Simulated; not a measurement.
SrC2: strain energy, fitted

SrC2, I4/mmm, a = 4.101 Å, c = 6.806 Å. The structure is a COD entry; whether it is the stable form wasn't checked. The program: r2SCAN, PAW, 500 eV, Γ-centred 8×8×4 mesh on 6 atoms, Gaussian smearing 0.02 eV; no spin polarisation. Series: uniaxial strain along a, with b, c and atoms relaxed; x is the strain in per cent. y is the free energy over the unstrained cell, V0 = 19.075 Å³/atom.

```
x (%) y (meV/atom)
 -6.0             ?
 -4.0          7.78
 -2.0          1.90
  0.0          0.00
  2.0          1.82
  4.0          7.08
  6.0         15.53
```

Question: Fit y = c2 x² + c3 x³ to the other rows, turn c2 into a modulus, and predict the missing energy.

Answer: Least squares on the rows shown. y = 0.46434 x² − 0.0054879 x³. In eV per unit strain² c2 is 4.643; this is Young's modulus along the axis (E = ½ Y V0 ε²): 2 × 4.643 × 160.2 / (19.075) = 78 GPa. At x = -6.0 the fit asked for gives 17.90 meV/atom. The run gave 17.93 meV/atom, so the fit is 0.03 meV/atom too low, a small miss on the scale of the series.

Timing: 14 of the runs behind this (inputs of 6 atoms) took 17 s to 3.7 min of wall time each (median 67 s), on one thread of Arm Neoverse V1. Among them: r2SCAN single point, 17 s; r2SCAN cell relaxation (6 runs), 2.6 to 3.7 min each. Each time covers all that its run computed. The hosts were shared, and the program was a development build.
